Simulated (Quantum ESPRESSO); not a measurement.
NbRu:

```
Ru Nb
1.0
     3.00000    0.00000    0.00000
     0.00000    3.00000    0.00000
     0.00000    0.00000    3.38000
Ru Nb
1 1
Direct
  0.50000 0.50000 0.50000
  0.00000 0.00000 0.00000
```

* Program: Quantum ESPRESSO 7.5
* Task: single point
* Functional: PBE
* Potentials or basis: SSSP 1.3 efficiency PBE
* Cutoff: 816 eV
* Density cutoff: 5987 eV
* k mesh: 9 × 9 × 8
* Occupations: fermi-dirac, width 0.05 eV
* Spin: no spin polarisation

On this cell: pressure 12.8 GPa; largest force under 0.003 eV/Å; band gap on the k mesh none (metal or under the smearing width).

The same run follows on a disturbed copy (atoms moved at random, drawn with an rms of 0.05 Å):

```
Ru Nb
1.0
     3.00000    0.00000    0.00000
     0.00000    3.00000    0.00000
     0.00000    0.00000    3.38000
Ru Nb
1 1
Cartesian
  1.4928 1.5349 1.7247
  -0.0354 -0.0095 -0.0319
```

**Question.** What changes?

**Answer.** The energy (extrapolated to zero smearing) moves by +8.6 meV/atom; pressure 13.4 GPa; largest force 0.412 eV/Å; band gap on the k mesh none (metal or under the smearing width).

Forces in eV/Å, atoms in the order of the input:
```
Ru  -0.150 -0.232 -0.306
Nb   0.150  0.232  0.306
```

Stress tensor (GPa, compression positive):
```
14.24  0.05  0.04
 0.05 14.01  0.06
 0.04  0.06 11.94
```

Timing: of two timed runs behind this (PBE single point; inputs of 2 atoms), the shorter took 46 s of wall time and the longer 2.9 min, on one thread of Arm Neoverse V1. Launch command: `OMP_NUM_THREADS=1 pw.x -in pw.in > pw.out`. The hosts were shared, so the times are rough.
